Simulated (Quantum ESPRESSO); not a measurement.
# TiAu and the effect of spin-orbit coupling

It takes space group Pm-3m (No. 221, cubic). Conventional cell: a = 3.254 Å, b = 3.254 Å, c = 3.254 Å, α = 90.00°, β = 90.00°, γ = 90.00°. Around Au (site symmetry m-3m) lie 8 Ti at 2.82 Å. Ti (site symmetry m-3m) has 8 Au at 2.82 Å as nearest neighbours.

Measurements of this composition are mostly on another form, of space group No. 51.

Kept alike: task band structure; functional PBEsol; k mesh 8 × 8 × 8; occupations fermi-dirac, width 0.05 eV. Program: Quantum ESPRESSO, potentials by row: PseudoDojo 0.4.1 SR PBEsol standard (off); PseudoDojo 0.4 FR PBEsol standard (on), cutoff 1143 eV. The mesh is that of the run's cell of 2 atoms.

```csv
spin-orbit coupling,pressure (GPa)
off,-5.07
on,-5.63
```

Pressure is positive in compression; the values hold the error of the finite cutoff, so their zero can differ a little from the energy's minimum. For a metal such a mesh leaves the last digits unconverged.

**Question.** What does spin-orbit coupling change here?

**Answer.** The pressure runs from -5.63 (on) to -5.07 GPa (off).

Wall time of the runs with 2 atoms in the input: PBEsol band structure, 20 s; PBEsol band structure with spin-orbit coupling, 91 s. They ran on 2 MPI ranks of Intel Xeon 6975P-C (Granite Rapids). This isn't a like-for-like benchmark. The hosts were shared with other jobs, which can slow a run. Quantum ESPRESSO was version 7.5.
